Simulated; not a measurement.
NiS2:

```xyz
6
Lattice="3.5163 0.0000 0.0000 -1.7581 3.0452 0.0000 0.0000 0.0000 9.9846" Properties=species:S:1:pos:R:3 pbc="T T T"
Ni    0.0000    2.0301    2.4962
Ni    1.7581    1.0151    7.4885
S     1.7581    1.0151    3.5679
S     1.7581    1.0151    1.4244
S     0.0000    2.0301    8.5602
S     0.0000    2.0301    6.4168
```

Measurements of this composition are mostly on another form, of space group No. 205.

```yaml
Program: an electronic-structure code
Task: single point
Functional: PBE
Potentials_or_basis: built-in PAW
Cutoff: "420 eV (not typed: the program's choice for these potentials)"
k_mesh: 9 × 9 × 3
Occupations: fermi-dirac, width 0.05 eV
Spin: collinear spin, ferromagnetic start
Starting_moments: "[1.0, 1.0, 0.0, 0.0, 0.0, 0.0] μB"
```

On this cell: pressure 0.9 GPa; largest force 0.106 eV/Å; net moment 0.00 μB per cell; band gap on the k mesh none (metal or under the smearing width).

The same run follows on a disturbed copy (atoms moved at random, drawn with an rms of 0.05 Å):

```xyz
6
Lattice="3.5163 0.0000 0.0000 -1.7581 3.0452 0.0000 0.0000 0.0000 9.9846" Properties=species:S:1:pos:R:3 pbc="T T T"
Ni   -0.0132    2.0581    2.4223
Ni    1.7382    1.0540    7.4827
S     1.7409    0.9737    3.5729
S     1.7277    1.0132    1.4454
S     0.0017    2.0020    8.6168
S     0.0272    2.0027    6.4134
```

**Question.** What changes?

**Answer.** The energy (extrapolated to zero smearing) moves by +7.8 meV/atom; pressure 0.5 GPa; largest force 0.453 eV/Å; net moment 0.00 μB per cell; band gap on the k mesh none (metal or under the smearing width).

Forces on the atoms (eV/Å):
```
Ni  -0.054 -0.222  0.294
Ni   0.212 -0.236  0.112
S   -0.007  0.134  0.172
S    0.057  0.089 -0.437
S   -0.037  0.091 -0.442
S   -0.171  0.143  0.301
```

Stress tensor (GPa, compression positive):
```
 0.00 -0.37  0.11
-0.37  0.03  0.05
 0.11  0.05  1.33
```

Caveats: the starting moments weren't kept.

Of two timed runs behind this (PBE single point; inputs of 6 atoms), the shorter took 8.2 s of wall time and the longer 92 s, on 2 threads of Intel Xeon Platinum 8259CL (Skylake/Cascade Lake). Launch command: `dft run input.yaml --threads 2 --pin off --max-ram 5120MiB --backend cpu --events-out ev --progress --plain --runs-dir out`. The hosts were shared, so the times are rough. The program was a development build.
